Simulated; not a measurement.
# BaRuO3 under changes of volume

One of the cells (13.421 Å³/atom); the others are scaled copies at fixed shape and fractional positions:

```
CELL_PARAMETERS angstrom
4.06367 0.00000 0.00000
0.00000 4.06367 0.00000
0.00000 0.00000 4.06367
ATOMIC_POSITIONS crystal
Ba 0.00000 0.00000 0.00000
Ru 0.50000 0.50000 0.50000
O 0.00000 0.50000 0.50000
O 0.50000 0.00000 0.50000
O 0.50000 0.50000 0.00000
```

The cell is a database's computed one.

| Quantity | Value |
| --- | --- |
| Program | unnamed code |
| Functional | PBE |
| Potentials or basis | built-in PAW |
| Cutoff | 420 eV (not typed: the program's choice for these potentials) |
| k mesh | 7 × 7 × 7 |
| Occupations | fermi-dirac, width 0.05 eV |
| Spin | no spin polarisation |

| volume (Å³/atom) | energy over the lowest point (meV/atom) | pressure (GPa) |
| --- | --- | --- |
| 12.616 | 8.50 | 6.3 |
| 12.884 | 1.26 | 2.5 |
| 13.153 | 0.00 | -1.0 |
| 13.421 | 4.28 | -4.0 |
| 13.689 | 13.45 | -6.8 |
| 13.958 | 26.95 | -9.2 |
| 14.226 | ? | ? |

Question: What does the run at 14.226 Å³/atom give?

Answer: Energy over the lowest point 44.32 meV/atom; pressure -11.4 GPa.

Worked out: A Birch-Murnaghan fit of order 3 (a polynomial in V^(-2/3)) to the other rows has its minimum at 13.07 Å³/atom with B0 = V·E''(V) = 164 GPa and B' = 4.4. It gives 44.36 meV/atom at 14.226 Å³/atom, against the run's 44.32, and -dE/dV = -11.5 GPa, against -11.4.

Energies are extrapolated to zero smearing.

Timing: 7 timed runs behind this (PBE single point; inputs of 5 atoms) needed 1.6 to 2 s of wall time each (median 1.7 s), on 2 threads of Arm Neoverse V1. Launch command: `dft run input.yaml --threads 2 --pin off --max-ram 5120MiB --backend cpu --events-out ev --progress --plain --runs-dir out`. The hosts were shared with other jobs. The program was a development build.
